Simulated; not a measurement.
# Which functional gave which column?

LiH in space group Fm-3m was relaxed by PAW and its Kohn-Sham band edges (generalised Kohn-Sham for r²SCAN; the gap between refined extrema, the direct gap on the fine mesh) computed by all-electron LAPW, scalar-relativistic, once under each of LDA, PBEsol, r²SCAN.

```
                     quantity            A            B            C
             volume (Å³/atom)         7.47         7.88         8.03
                         cell  a = 3.909 Å  a = 3.981 Å  a = 4.005 Å
                          gap      2.54 eV      2.73 eV      3.63 eV
             least direct gap      2.54 eV      2.73 eV      3.63 eV
   electron conductivity mass     0.247 mₑ     0.267 mₑ     0.307 mₑ
ε∞ without local fields (PAW)         5.13         4.81         3.81
```

Q: Which column belongs to which functional?

A: A is LDA, B is PBEsol, C is r²SCAN. The volumes rise from LDA over PBEsol to r²SCAN here. LDA's overbinding makes it the smallest as a rule; the order of the other two is common but has exceptions.

Settings: (A) k mesh 10×10×10, fixed occupations, basis error target 1 meV/atom. (B) k mesh 10×10×10, fixed occupations, basis error target 1 meV/atom. (C) k mesh 10×10×10, fixed occupations, basis error target 1 meV/atom.

Keep in mind: semilocal gaps are low, and light masses and ε∞ follow the gap.

Time and hardware: 9 timed runs behind this (inputs of 2 atoms) took 1.5 to 14 s of wall time each (median 8.2 s), on one thread of various Intel Xeon processors. Among them: PBEsol band structure (2 runs), 7.4 to 9.2 s each; LDA band structure (2 runs), 8.2 to 14 s each; r2SCAN band structure (2 runs), 13 to 14 s each. Each time covers all that its run computed. The hosts were shared, and the program was a development build.
